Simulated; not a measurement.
# ThCN (P-3m1): how the settings move a calculation

How sensitive is a calculation of ThCN (P-3m1) to its settings? A reference run comes first, then three runs with altered input.

Computed with an electronic-structure code (reference: DFT PBE, scalar-relativistic, plane waves, PAW, unless a step's input says otherwise).

6 further runs of the same task are left out: 6 set aside as unsound or not needed.

**1. The system as given**

The structure is trigonal, space group P-3m1 (No. 164). The conventional cell has a = 4.007 Å, b = 4.007 Å, c = 7.409 Å, α = 90.00°, β = 90.00°, γ = 120.00°. C (site symmetry 3m) has 1 C at 1.26 Å as nearest neighbours. N (site symmetry 3m) is surrounded by 4 Th at 2.36 to 2.38 Å. Around Th (site symmetry 3m) lie 4 N at 2.36 to 2.38 Å.

Structure file:

```
CELL_PARAMETERS angstrom
3.46850 -2.00363 0.11888
3.46850 2.00363 0.11888
-0.25607 0.00000 7.40445
ATOMIC_POSITIONS crystal
C 0.50013 0.50013 0.41482
C 0.49987 0.49987 0.58518
N 0.16662 0.16662 0.87913
N 0.83338 0.83338 0.12087
Th 0.83328 0.83328 0.80268
Th 0.16672 0.16672 0.19732
```

**2. The reference run**

input.yaml

```yaml
crystal:
  lattice:
    - [3.4684986926, -2.0036349982, 0.1188844638]
    - [3.4684986926, 2.0036349982, 0.1188844638]
    - [-0.2560741752, 0.0, 7.4044521574]
  atoms:
    - { symbol: C, position: [0.5001342873, 0.5001342873, 0.4148178796] }
    - { symbol: C, position: [0.4998657127, 0.4998657127, 0.5851821204] }
    - { symbol: "N", position: [0.1666225268, 0.1666225268, 0.8791255242] }
    - { symbol: "N", position: [0.8333774732, 0.8333774732, 0.1208744758] }
    - { symbol: Th, position: [0.8332778642, 0.8332778642, 0.8026838187] }
    - { symbol: Th, position: [0.1667221358, 0.1667221358, 0.1973161813] }
basis:
  ecutwfc: 420
  ecutrho_ratio: 4
kpoints:
  mp_grid: { grid: [6, 6, 4] }
hamiltonian:
  xc: pbe
scf:
  occupations: { method: gaussian, width: 0.05 }
output:
  forces: true
  stress: true
  eigenvalues: true
relax:
  f_tol: 0.01
  max_steps: 40
  cell: { stress_tol: 0.1, fix: [volume] }
```

On the command line:

```
dft run input.yaml --threads 8 --pin off --max-ram 12288MiB --backend cpu --events-out ev --progress --plain --runs-dir out
```

The main lines of its log:

```text
[...]
Basis set: ecut = 420 eV, 2041 PW (Γ), exchange–correlation on 54×54×100 points (8 copies of the dense FFT grid, shifted against one another)
[...]
k-points: 47 of 144
[...]
SCF iter   1: F=—  HF=-27742.813611 eV  |F-HF|=—  |Δ(HF+E_count)|=         —  Δρ=5.03e-3  dr2=2.37e-2  ethr=1.77e-3  ⟨swp⟩=5.3  Hψ=5973  notcnv=0
preconditioner: auto → Resta (q_TF=auto, 2.349 Å⁻¹)  ε∞=4.9  [insulator: Δε(μ)=2.047 eV  Ē_g=11.427 eV  σ=0.050 eV  W_gap=1.00  n_scr=22 (ndim 8)  ℏωp=22.6 eV  f_vac=0.004  D(μ)=0.00/eV (n_scr^D=0)  ε∞_Penn≈4.9]
SCF iter   2: F=—  HF=-27742.816058 eV  |F-HF|=—  |Δ(HF+E_count)|=   2.45e-3  Δρ=2.62e-3  dr2=3.69e-3  ethr=5.64e-5  ⟨swp⟩=2.0  Hψ=2427  notcnv=0  defer=75
[...]
relax step   1: F+E_penalty+E_count = -27742.81906547 eV  Δ(F+E_penalty+E_count) = +0.000e0 eV  max|allowed force component| = 8.858e-2 eV/Å  Δτ_max = 0.0000 Å  P = -0.154 GPa  Ω = 103.038 Å³  fix = [volume]  reactions: volume -0.154 GPa  (7 SCF iters, dr2 thr
[...]
relax step   2: F+E_penalty+E_count = -27742.81797072 eV  Δ(F+E_penalty+E_count) = +1.095e-3 eV  max|allowed force component| = 1.770e-1 eV/Å  Δτ_max = 0.0085 Å  P = +0.262 GPa  Ω = 103.038 Å³  energy of the carried Pulay correction = -3.054e-17 eV  fix = [vol
[...]
relax step   3: F+E_penalty+E_count = -27742.81921579 eV  Δ(F+E_penalty+E_count) = -1.503e-4 eV  max|allowed force component| = 1.165e-2 eV/Å  Δτ_max = 0.0019 Å  P = -0.019 GPa  Ω = 103.038 Å³  energy of the carried Pulay correction = +4.336e-15 eV  fix = [vol
[...]
relax step   4: F+E_penalty+E_count = -27742.81921687 eV  Δ(F+E_penalty+E_count) = -1.087e-6 eV  max|allowed force component| = 9.514e-4 eV/Å  Δτ_max = 0.0001 Å  P = -0.011 GPa  Ω = 103.038 Å³  energy of the carried Pulay correction = +4.886e-15 eV  fix = [vol
[...]
SCF iter   4: F=—  HF=-27742.819216 eV  |F-HF|=—  |Δ(HF+E_count)|=  4.66e-10  Δρ=4.76e-7  dr2=2.80e-10  ethr=1.00e-12  ⟨swp⟩=9.6  Hψ=5902  notcnv=0
SCF iter   5: F=-27742.819216 eV  HF=-27742.819216 eV  |F-HF|=3.64e-12  |Δ(HF+E_count)|=  5.46e-11  Δρ=7.83e-8  dr2=5.82e-12  ethr=1.00e-12  ⟨swp⟩=4.8  Hψ=3926  notcnv=0
[...]
relax step   5: F+E_penalty+E_count = -27742.81921591 eV  Δ(F+E_penalty+E_count) = +9.670e-7 eV  max|allowed force component| = 9.413e-4 eV/Å  Δτ_max = 0.0000 Å  P = -0.011 GPa  Ω = 103.038 Å³  fix = [volume]  reactions: volume -0.011 GPa  stress off target by
[...]
SCF converged after 5 iterations
Free energy (F): -27742.819216 eV
[...]
E sigma→0 (E₀):  -27742.819216 eV
Fermi energy:    11.772845 eV
[...]
  P = ⅓ Tr σ = -0.0107 GPa (-0.107 kbar)
[...]
--- Relaxed structure (4 steps of the walk, 3 accepted, 1 SCFs on fresh bases) ---
[...]
```

It took 7.1 s on 8 threads of Arm Neoverse V1, shared host; peak memory 0.59 GiB.

**3. Variant: xc_grid 4, dr2_threshold 1.0e-06**

input.yaml

```yaml
crystal:
  lattice:
    - [3.467231358916, -2.002902457561, 0.118850778975]
    - [3.467231358916, 2.002902457561, 0.118850778975]
    - [-0.2562381424116, 0.0, 7.409867783556]
  atoms:
    - { symbol: C, position: [0.5001311250101, 0.5001311250101, 0.4149578747779] }
    - { symbol: C, position: [0.4998688749899, 0.4998688749899, 0.5850421252221] }
    - { symbol: "N", position: [0.1666229499364, 0.1666229499364, 0.8792492751903] }
    - { symbol: "N", position: [0.8333770500636, 0.8333770500636, 0.1207507248097] }
    - { symbol: Th, position: [0.8332793004578, 0.8332793004578, 0.8029483332313] }
    - { symbol: Th, position: [0.1667206995422, 0.1667206995422, 0.1970516667687] }
basis:
  ecutwfc: 420
  ecutrho_ratio: 4
  xc_grid: 4
kpoints:
  mp_grid: { grid: [6, 6, 4] }
hamiltonian:
  xc: pbe
scf:
  occupations: { method: gaussian, width: 0.05 }
  convergence: { dr2_threshold: 1.0e-06 }
output:
  forces: true
  stress: true
  write_density: true
  write_potential: true
  elf: true
  volumetric_format: npy
```

On the command line:

```
dft run input.yaml --threads 8 --pin off --max-ram 12288MiB --backend cpu --events-out ev --progress --plain --runs-dir out
```

Standard output, cut to the lines that bear on the results:

```text
Warning: scf.convergence.dr2_threshold = 1e-6 eV is looser than this run's default, which is 1e-7 eV or tighter. The error in the forces grows as the threshold's square root, so leave the key out unless less accurate forces are enough
Warning: output.stress: scf.convergence.dr2_threshold = 1e-6 eV is looser than the 6e-10 eV advised for a printed stress (1e-10 eV for each atom of the cell: 6). What an SCF threshold leaves in a stress goes as its square root, and in the free energy as the threshold itself, and one [...]
Warning: RAYON_NUM_THREADS=8 ignored (pool sized by the plan → 8); use --threads N
[...]
Pseudopotentials: kind: paw
Pseudopotential: C, paw, valence charge 4, recommended cutoff 420 eV (normal), C.paw
Pseudopotential: N, paw, valence charge 5, recommended cutoff 420 eV (normal), N.paw
Pseudopotential: Th, paw, valence charge 12, recommended cutoff 420 eV (normal), Th.paw
Functional definition: PBE
[...]
Crystal: 6 atoms, lattice volume = 103.038 Å³
Basis set: ecut = 420 eV, 2041 PW (Γ), exchange–correlation on 108×108×200 points (64 copies of the dense FFT grid, shifted against one another)
Bands: 27, of which v1, the nominal top of the filled ones, is band 21 counted from 1 (20 counted from 0)
Symmetry: 4 space group operations
Space group: C2/m (ITA 12), of the structure as read, at distance tolerance 4.7e-5 Å
k-points: 47 of 144
[...]
SCF iter   1: F=—  HF=-27742.813452 eV  |F-HF|=—  |Δ(HF+E_count)|=         —  Δρ=5.02e-3  dr2=2.35e-2  ethr=1.77e-3  ⟨swp⟩=5.3  Hψ=6000  notcnv=0
[...]
SCF iter   6: F=-27742.819246 eV  HF=-27742.819245 eV  |F-HF|=3.84e-7  |Δ(HF+E_count)|=   1.04e-5  Δρ=1.92e-5  dr2=4.98e-7  ethr=2.38e-9  ⟨swp⟩=16.4  Hψ=11831  notcnv=0
[...]
SCF converged after 6 iterations
Free energy (F): -27742.819246 eV
[...]
E sigma→0 (E₀):  -27742.819246 eV
Fermi energy:    11.772738 eV
[...]
--- Forces (eV/Å), atoms counted from 1 ---
  atom   1  C     -0.00003177    -0.00000000     0.00052748
  atom   2  C      0.00003177     0.00000000    -0.00052748
  atom   3  N     -0.00004380     0.00000000     0.00094458
  atom   4  N      0.00004380    -0.00000000    -0.00094458
  atom   5  Th     0.00000014     0.00000000     0.00071746
  atom   6  Th    -0.00000014    -0.00000000    -0.00071746
[...]
--- Stress (GPa, compression-positive) ---
       -0.008654       0.000000       0.000571
        0.000000      -0.008470       0.000000
        0.000571       0.000000      -0.015790
  P = ⅓ Tr σ = -0.0110 GPa (-0.110 kbar)
--- Band table (eV; the first three rows and the last of 47) ---
  k-point 0: bands = ["-27.1277", "-27.0349", "-6.6783", "-5.0077", "-5.0075", "-4.9564", "-4.7776", "-4.7774", "-2.8694", "-1.7021", "-0.4909", "5.3439", "7.5786", "7.5789", "7.8882", "7.8883", "7.9157", "8.6364", "8.9382", "8.9385", "10.0521", "13.2365", "13.2380", "13.2496", "14.0207", [...]
[...]
```

Run time: 1.8 s. Hardware: 8 threads of Arm Neoverse V1, shared host; peak memory 0.63 GiB.

Changing the numerical grids and convergence setting hardly moves the energy: 0.0 meV/atom.

**4. Variant: preconditioner none, lower_state_search light**

input.yaml

```yaml
crystal:
  lattice:
    - [3.467231358916, -2.002902457561, 0.118850778975]
    - [3.467231358916, 2.002902457561, 0.118850778975]
    - [-0.2562381424116, 0.0, 7.409867783556]
  atoms:
    - { symbol: C, position: [0.5001311250101, 0.5001311250101, 0.4149578747779] }
    - { symbol: C, position: [0.4998688749899, 0.4998688749899, 0.5850421252221] }
    - { symbol: "N", position: [0.1666229499364, 0.1666229499364, 0.8792492751903] }
    - { symbol: "N", position: [0.8333770500636, 0.8333770500636, 0.1207507248097] }
    - { symbol: Th, position: [0.8332793004578, 0.8332793004578, 0.8029483332313] }
    - { symbol: Th, position: [0.1667206995422, 0.1667206995422, 0.1970516667687] }
basis:
  ecutwfc: 420
  ecutrho_ratio: 4
kpoints:
  mp_grid: { grid: [6, 6, 4] }
hamiltonian:
  xc: pbe
scf:
  occupations: { method: gaussian, width: 0.05 }
  mixing: { preconditioner: none }
  lower_state_search: light
output:
  forces: true
  stress: true
  write_density: true
  write_potential: true
  elf: true
  volumetric_format: npy
```

On the command line:

```
dft run input.yaml --threads 8 --pin off --max-ram 12288MiB --backend cpu --events-out ev --progress --plain --runs-dir out
```

Standard output, cut to the lines that bear on the results:

```text
Warning: RAYON_NUM_THREADS=8 ignored (pool sized by the plan → 8); use --threads N
[...]
[... 5 set-up lines as earlier in the session ...]
[...]
Crystal: 6 atoms, lattice volume = 103.038 Å³
Basis set: ecut = 420 eV, 2041 PW (Γ), exchange–correlation on 54×54×100 points (8 copies of the dense FFT grid, shifted against one another)
Bands: 27, of which v1, the nominal top of the filled ones, is band 21 counted from 1 (20 counted from 0)
[... 2 set-up lines as earlier in the session ...]
k-points: 47 of 144
[...]
SCF iter   1: F=—  HF=-27742.813451 eV  |F-HF|=—  |Δ(HF+E_count)|=         —  Δρ=5.02e-3  dr2=2.35e-2  ethr=1.77e-3  ⟨swp⟩=5.3  Hψ=6000  notcnv=0
[...]
SCF iter   7: F=-27742.819216 eV  HF=-27742.819216 eV  |F-HF|=1.23e-7  |Δ(HF+E_count)|=   4.06e-6  Δρ=9.34e-6  dr2=4.68e-8  ethr=2.38e-10  ⟨swp⟩=16.1  Hψ=11511  notcnv=0
[...]
SCF converged after 7 iterations
Free energy (F): -27742.819216 eV
[...]
E sigma→0 (E₀):  -27742.819216 eV
Fermi energy:    11.772876 eV
[...]
--- Forces (eV/Å), atoms counted from 1 ---
  atom   1  C     -0.00003034    -0.00000000     0.00049243
  atom   2  C      0.00003034     0.00000000    -0.00049243
  atom   3  N     -0.00004466     0.00000000     0.00099864
  atom   4  N      0.00004466    -0.00000000    -0.00099864
  atom   5  Th     0.00000705     0.00000000     0.00050062
  atom   6  Th    -0.00000705    -0.00000000    -0.00050062
[...]
--- Stress (GPa, compression-positive) ---
       -0.007992       0.000000       0.000618
        0.000000      -0.007812       0.000000
        0.000618       0.000000      -0.016464
  P = ⅓ Tr σ = -0.0108 GPa (-0.108 kbar)
--- Band table (eV; the first three rows and the last of 47) ---
[... band rows left out ...]
[...]
```

Wall time 1.8 s (8 threads of Arm Neoverse V1, shared host); peak memory 0.56 GiB.

The changed input (mixing and search for lower states) leaves the energy the same to the digits printed.

**5. Changing settings: mp_grid.shift [0.5, 0.5, 0.5], xc rpbe, accuracy high**

input.yaml

```yaml
crystal:
  lattice:
    - [3.467231358916, -2.002902457561, 0.118850778975]
    - [3.467231358916, 2.002902457561, 0.118850778975]
    - [-0.2562381424116, 0.0, 7.409867783556]
  atoms:
    - { symbol: C, position: [0.5001311250101, 0.5001311250101, 0.4149578747779] }
    - { symbol: C, position: [0.4998688749899, 0.4998688749899, 0.5850421252221] }
    - { symbol: "N", position: [0.1666229499364, 0.1666229499364, 0.8792492751903] }
    - { symbol: "N", position: [0.8333770500636, 0.8333770500636, 0.1207507248097] }
    - { symbol: Th, position: [0.8332793004578, 0.8332793004578, 0.8029483332313] }
    - { symbol: Th, position: [0.1667206995422, 0.1667206995422, 0.1970516667687] }
basis:
  ecutwfc: 420
  ecutrho_ratio: 4
kpoints:
  mp_grid: { grid: [6, 6, 4], shift: [0.5, 0.5, 0.5] }
hamiltonian:
  xc: rpbe
scf:
  occupations: { method: gaussian, width: 0.05 }
output:
  forces: true
  stress: true
accuracy: high
```

On the command line:

```
dft run input.yaml --threads 8 --pin off --max-ram 12288MiB --backend cpu --events-out ev --progress --plain --runs-dir out
```

Standard output, cut to the lines that bear on the results:

```text
Warning: RAYON_NUM_THREADS=8 ignored (pool sized by the plan → 8); use --threads N
[...]
[... 4 set-up lines as earlier in the session ...]
Functional definition: RPBE
[...]
Crystal: 6 atoms, lattice volume = 103.038 Å³
Basis set: ecut = 420 eV, 2041 PW (Γ), exchange–correlation on 64×64×120 points (8 copies of the dense FFT grid, shifted against one another)
Bands: 27, of which v1, the nominal top of the filled ones, is band 21 counted from 1 (20 counted from 0)
[... 2 set-up lines as earlier in the session ...]
k-points: 42 of 144
[...]
SCF iter   1: F=—  HF=-27784.815889 eV  |F-HF|=—  |Δ(HF+E_count)|=         —  Δρ=5.41e-3  dr2=2.95e-2  ethr=1.77e-3  ⟨swp⟩=5.1  Hψ=5342  notcnv=0
[...]
SCF iter  10: F=-27784.825494 eV  HF=-27784.825494 eV  |F-HF|=2.18e-11  |Δ(HF+E_count)|=  3.35e-10  Δρ=8.81e-8  dr2=8.30e-12  ethr=1.00e-12  ⟨swp⟩=5.0  Hψ=4316  notcnv=0
[...]
SCF converged after 10 iterations
Free energy (F): -27784.825494 eV
[...]
E sigma→0 (E₀):  -27784.825494 eV
Fermi energy:    11.857683 eV
[...]
--- Forces (eV/Å), atoms counted from 1 ---
  atom   1  C      0.00634215     0.00000000    -0.17554816
  atom   2  C     -0.00634215    -0.00000000     0.17554816
  atom   3  N      0.00037112     0.00000000    -0.02156592
  atom   4  N     -0.00037112    -0.00000000     0.02156592
  atom   5  Th     0.00182266     0.00000000    -0.04288427
  atom   6  Th    -0.00182266    -0.00000000     0.04288427
[...]
--- Stress (GPa, compression-positive) ---
        2.314523       0.000000      -0.013292
        0.000000       2.312375       0.000000
       -0.013292       0.000000       2.676379
  P = ⅓ Tr σ = 2.4344 GPa (24.344 kbar)
```

Wall time 1.6 s (8 threads of Arm Neoverse V1, shared host); peak memory 0.56 GiB.

After a change of functional the difference of the totals has no physical meaning; the pressure goes from 0.0 to 2.4 GPa, the gap on the mesh goes from 2.00 to 2.19 eV and the largest force goes from 0.00 to 0.18 eV/Å. The k-point mesh and accuracy level changed too.

**6. All runs together**

| run | ending | energy change | pressure (GPa) | gap (eV) | force (eV/Å) | cycles | time |
| --- | --- | --- | --- | --- | --- | --- | --- |
| reference | converged | 0 | 0.0 | 2.00 | 0.00 | - | 7.1 s |
| 1: xc_grid 4, dr2_threshold 1.0e-06 | converged | 0.0 meV/atom | 0.0 | 2.00 | 0.00 | 6 | 1.8 s |
| 2: preconditioner none, lower_state_search light | converged | 0.0 meV/atom | 0.0 | 2.00 | 0.00 | 7 | 1.8 s |
| 3: mp_grid.shift [0.5, 0.5, 0.5], xc rpbe, accuracy high | converged | not comparable | 2.4 | 2.19 | 0.18 | 10 | 1.6 s |

Times don't compare one to one where runs were asked for different outputs or read a saved state (see the inputs); cycles may leave out searches for a lower state.

What this shows: Of the converged runs whose energies compare with the reference's, none moves it noticeably. The pressure spans 0.0 to 2.4 GPa over the reference and the converged variants. The gap spans 2.00 to 2.19 eV over the reference and the converged variants (gaps read on unlike meshes, which can miss the band edges). The gap of the reference lacks spin-orbit coupling, though the cell holds Th.

These are semilocal Kohn-Sham gaps, which aren't the measured quantity. Such gaps usually fall short of the measured ones.
